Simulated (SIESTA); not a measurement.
ZrO2:

```
Zr O
1.0
     5.14870    0.00000    0.00000
     0.00000    5.20230    0.00000
    -0.84776    0.00000    5.25516
Zr O
4 8
Direct
  0.27620 0.46030 0.70900
  0.72380 0.96030 0.79100
  0.72380 0.53970 0.29100
  0.27620 0.03970 0.20900
  0.06940 0.16850 0.84630
  0.93060 0.66850 0.65370
  0.93060 0.83150 0.15370
  0.06940 0.33150 0.34630
  0.44900 0.74410 0.97920
  0.55100 0.24410 0.52080
  0.55100 0.25590 0.02080
  0.44900 0.75590 0.47920
```

Base run:

- Program: SIESTA 5.4.2
- Functional: PBE
- Potentials or basis: PseudoDojo 0.4 stringent (PBE files)
- Basis: DZP (energy shift 0.002 Ry)
- Grid cutoff: 800 Ry
- Energy shift: 0.002 Ry
- k mesh: 5 × 5 × 5
- Occupations: fermi-dirac, width 0.05 eV
- Spin: no spin polarisation

Its results: band gap on the k mesh 3.45 eV, indirect (least direct gap 3.51 eV); pressure 10.0 GPa; largest force 0.340 eV/Å.

Q: After a change of settings the same cell gave: band gap on the k mesh 3.37 eV, indirect (least direct gap 3.43 eV); pressure -2.1 GPa; largest force 0.269 eV/Å. Which change was it?
A. functional from PBE to SVWN5; potentials or basis from PseudoDojo 0.4 stringent (PBE files) to PseudoDojo 0.4 standard (LDA files)
B. potentials or basis from PseudoDojo 0.4 stringent (PBE files) to PseudoDojo 0.4 standard (PBE files); basis from DZP (energy shift 0.002 Ry) to SZ (energy shift 0.002 Ry)
C. functional from PBE to PBEGcGxLO; potentials or basis from PseudoDojo 0.4 stringent (PBE files) to PseudoDojo 0.4 standard (PBE files)

A: A.

Caveats: semicore shells carry a single zeta, which can move pressures by several GPa and volumes by a few percent; the basis of atomic orbitals isn't converged, which shifts pressures, moduli and gaps.

Wall times with 12 atoms in the input: PBE band structure (2 runs), 81 s to 5.3 min each; SVWN5 band structure, 4.7 min; PBEGcGxLO band structure, 4.9 min. They ran on one thread of Arm Neoverse V1. Launch command of the longest: `siesta < ZrO2.fdf > ZrO2.out 2>&1`. The times give a sense of scale, and aren't a controlled comparison. The hosts were shared with other jobs.
